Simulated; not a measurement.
The system is MnPd.

```
Pd Mn
1.0
     2.87700    0.00000    0.00000
     0.00000    2.87700    0.00000
     0.00000    0.00000    3.58500
Pd Mn
1 1
Direct
  0.50000 0.50000 0.50000
  0.00000 0.00000 0.00000
```

```yaml
Program: an electronic-structure code
Task: relaxation of cell and atoms
Functional: PBEsol
Potentials_or_basis: built-in PAW
Cutoff: "420 eV (not typed: the program's choice for these potentials)"
k_mesh: 9 × 9 × 8
Occupations: fermi-dirac, width 0.05 eV
Spin: collinear spin, ferromagnetic start
Starting_moments: "[0.0, 4.0] μB"
```

At the start: volume 14.84 Å³/atom.

Question: Where does the relaxation end?

Answer: It ends after 6 steps and the volume is 14.45 Å³/atom (-2.6 %); space group P4/mmm (No. 123, to 0.05 Å); moment 4.44 μB per cell.

The path:
```
step  energy change (eV)  largest force (eV/Å)  volume (Å³)
   1              0.0000                0.0000        29.67
   2             -0.0281                0.0000        28.55
   3             -0.0345                0.0000        28.82
   4             -0.0353                0.0000        28.90
   5             -0.0353                0.0000        28.90
   6             -0.0350                0.0000        28.90
```

Final structure:
```
Pd Mn
1.0
     2.93923    0.00000    0.00000
     0.00000    2.93923    0.00000
     0.00000    0.00000    3.34535
Pd Mn
1 1
Cartesian
  1.4696 1.4696 1.6727
  0.0000 0.0000 0.0000
```

Caveat: the plane-wave basis is chosen anew once the cell has moved, so the energies of steps on either side of that aren't comparable; the PAW data sets come from PBE, with cores solved anew for the run's functional, which leaves a small shift of forces and pressure.

Time and hardware: the PBEsol cell relaxation behind this (2 atoms in its input) took 6.4 s (wall time) on 2 threads of AMD EPYC 9R45 (Zen 5), with a peak memory of 0.42 GiB. The command was `dft run input.yaml --threads 2 --pin off --max-ram 5632MiB --backend cpu --events-out ev --progress --plain --runs-dir out`. The host was shared, so the time is rough. The program was a development build.
